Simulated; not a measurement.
# YAu: one crystal by all-electron and frozen-core methods

Does the method matter for YAu? The same cell, functional and mesh are run with LAPW, all electrons, frozen-core PAW and all-electron PAW on datasets made for the crystal.

Program: an electronic-structure code. Level of theory: DFT PBE, scalar-relativistic. These are calculated values, not measurements.

## 1. The starting structure

It takes space group Pm-3m (No. 221, cubic). The conventional cell has a = 3.587 Å, b = 3.587 Å, c = 3.587 Å, α = 90.00°, β = 90.00°, γ = 90.00°. Y (site symmetry m-3m) is surrounded by 8 Au at 3.11 Å. Around Au (site symmetry m-3m) lie 8 Y at 3.11 Å.

As a file:

```xyz
2
Lattice="3.5866 0.0000 0.0000 0.0000 3.5866 0.0000 0.0000 0.0000 3.5866" Properties=species:S:1:pos:R:3 pbc="T T T"
Y     1.7933    1.7933    1.7933
Au    0.0000    0.0000    0.0000
```

Structure from a Materials Project entry, not relaxed further.

Atoms are numbered in the order of the input: Y1, Au2.

## 2. LAPW, all electrons

File input.yaml:

```yaml
crystal:
  lattice:
    - [3.5866487, 0.0, 0.0]
    - [0.0, 3.5866487, 0.0]
    - [0.0, 0.0, 3.5866487]
  atoms:
    - { symbol: "Y", position: [0.5, 0.5, 0.5] }
    - { symbol: Au, position: [0.0, 0.0, 0.0] }
kpoints:
  mp_grid: { grid: [10, 10, 10] }
  band_path:
    path:
      - [0.0, 0.0, 0.0]
      - [0.0, 0.5, 0.0]
      - [0.5, 0.5, 0.0]
      - [0.0, 0.0, 0.0]
      - [0.5, 0.5, 0.5]
      - [0.0, 0.5, 0.0]
      - [0.5, 0.5, 0.5]
      - [0.5, 0.5, 0.0]
    npoints: 8
scf:
  occupations: { method: fermi_dirac, width: 0.03 }
hamiltonian:
  xc: pbe
  pseudopotentials: { kind: all_electron, lapw: { basis_error: 0.00025 } }
output:
  forces: true
  stress: true
  eigenvalues: true
  populations: true
  dos: { projected: true, de: 0.2, e_range: [-14, 8] }
```

Command:

```sh
$ dft run input.yaml --threads 1 --pin off --max-ram 2048MiB --backend cpu --events-out ev --progress --plain --runs-dir out
```

## 3. Frozen-core PAW

Changes to input.yaml since step 2:

```diff
@@ -25,3 +25,3 @@
   xc: pbe
-  pseudopotentials: { kind: all_electron, lapw: { basis_error: 0.00025 } }
+  pseudopotentials: { kind: paw }
 output:
@@ -30,3 +30,9 @@
   eigenvalues: true
+  efg: { contact_densities: true }
   populations: true
+  bader: true
   dos: { projected: true, de: 0.2, e_range: [-14, 8] }
+  write_density: true
+  write_potential: true
+  elf: true
+  volumetric_format: npy
```

## 4. All-electron PAW on datasets made for the crystal

Changes to input.yaml since step 3:

```diff
@@ -25,3 +25,3 @@
   xc: pbe
-  pseudopotentials: { kind: paw }
+  pseudopotentials: { kind: all_electron, datasets: crystal }
 output:
@@ -31,8 +31 @@
   efg: { contact_densities: true }
-  populations: true
-  bader: true
-  dos: { projected: true, de: 0.2, e_range: [-14, 8] }
-  write_density: true
-  write_potential: true
-  elf: true
-  volumetric_format: npy
```

(Steps that only read results are left out.)

Q: Predict the outcome of this session. Wanted: pressure; gap; Bader charges.

As calculated:

| quantity | value |
| --- | --- |
| pressure | LAPW 1.55, PAW 1.55, crystal datasets 1.55 GPa |
| gap (LAPW) | none |
| Bader charges (PAW) | Y1 +1.62, Au2 -1.62 e |

**Reading.** At this geometry the cell is under compression of 1.5 GPa, so it would expand if let go. Bands cross the Fermi level: the crystal is a metal at this level. Within 0.3 eV of the Fermi level the largest projected share is Y 4d (79 %). The projection holds only the free atom's occupied shells (Y 5s, Y 4d, Au 6s, Au 5d in this range). In pressure, PAW differs from LAPW by less than 0.01 GPa. The price, with the outputs that each input asks for: 16 s for LAPW against 9.2 s for PAW, about 1.8 to one. Spin-orbit coupling is left out, though the cell holds Au; in elements this heavy it can shift bands and gaps by tenths of an eV.

Time and hardware: 3 timed runs behind this (inputs of 2 atoms) needed 9.2 to 16 s of wall time each, on one thread (processor not recorded). The program was a development build.
